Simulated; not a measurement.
Runs of the program on CoO. Symmetry: R-3m, No. 166, trigonal system. The conventional cell has a = 3.011 Å, b = 3.011 Å, c = 7.320 Å, α = 90.00°, β = 90.00°, γ = 120.00°. Co (site symmetry -3m) has 6 O at 2.12 Å as nearest neighbours. O (site symmetry -3m) is surrounded by 6 Co at 2.12 Å. The cell is a database's computed one.

```tsv
task	level	potentials or basis	cutoff (eV)	smearing	basis error allowed	gap on the mesh (eV)	pressure (GPa)	moment (μB)	V0 of scaled cells (Å³/atom)	B0 (GPa)
band structure	PBEsol	all-electron LAPW, scalar-relativistic	362	fermi-dirac 0.05 eV	0.001 eV/atom	-	-9.2	2.94	-	-
band structure	PBE	all-electron LAPW, scalar-relativistic	363	fermi-dirac 0.05 eV	0.001 eV/atom	-	-0.1	2.90	-	-
band structure	PBEsol	all-electron LAPW, inner shells corrected to Dirac's equation	362	fermi-dirac 0.05 eV	0.001 eV/atom	-	-9.2	2.94	-	-
band structure	r2SCAN	all-electron LAPW, scalar-relativistic	363	fermi-dirac 0.05 eV	0.001 eV/atom	0.48	0.3	(a)	-	-
band structure	LDA	all-electron LAPW, scalar-relativistic	362	fermi-dirac 0.05 eV	0.001 eV/atom	-	-17.9	2.85	-	-
equation of state	PBEsol	all-electron LAPW, scalar-relativistic	-	fermi-dirac 0.05 eV	0.001 eV/atom	-	-	-	9.07	182
single point	PBE	all-electron LAPW, scalar-relativistic	363	gaussian 0.1 eV	0.001 eV/atom	none	-0.1	2.91	-	-
single point	LDA	all-electron LAPW, scalar-relativistic	362	gaussian 0.05 eV	0.001 eV/atom	none	-18.2	2.85	-	-
band structure	PBEsol	all-electron PAW datasets made for the crystal	400	fermi-dirac 0.05 eV	-	-	-9.2	2.94	-	-
equation of state	r2SCAN	all-electron LAPW, scalar-relativistic	-	fermi-dirac 0.05 eV	0.001 eV/atom	-	-	-	(b)	199
band structure	PBEsol	all-electron LAPW, non-relativistic	363	fermi-dirac 0.05 eV	0.001 eV/atom	-	-8.3	2.91	-	-
equation of state	PBE	all-electron LAPW, scalar-relativistic	-	fermi-dirac 0.05 eV	0.0005 eV/atom	-	-	-	9.57	170
```

Alike in all rows: spin collinear, ferromagnetic start; cell as given; k mesh 11 × 11 × 11.

**Question.** Fill in the values left out.

**Answer.** (a) 3.00; (b) 9.59.

Caveats: a cell with one magnetic atom can't hold antiferromagnetic order, which such compounds often take (some runs); semilocal functionals often make such compounds metallic where correlation or magnetic order opens a gap, which also shifts bond lengths (some runs); the cell was scaled at fixed shape and fractional positions, which overstates the stiffness of a crystal with free parameters, most of all of layers and chains (some runs); so large a pressure means that the cell lies far from this level's equilibrium, or that cutoff or potentials fall short (some runs).

A k mesh can miss the band edges.

A gap of «none» marks a metal or a gap under the smearing width.

Not every run made on this cell is shown here.

Run times: 12 timed runs behind this (inputs of 2 atoms) took 23 s to 8.1 min of wall time each (median 34 s), on 2 threads of various AMD EPYC and Arm Neoverse processors. Among them: LDA single point, 23 s; PBEsol band structure (4 runs), 27 to 34 s each; PBE single point, 32 s; r2SCAN band structure, 56 s; PBE equation of state, 3.3 min; r2SCAN equation of state, 8.1 min. This isn't a like-for-like benchmark. The hosts were shared, so the times are rough. The program was a development build.
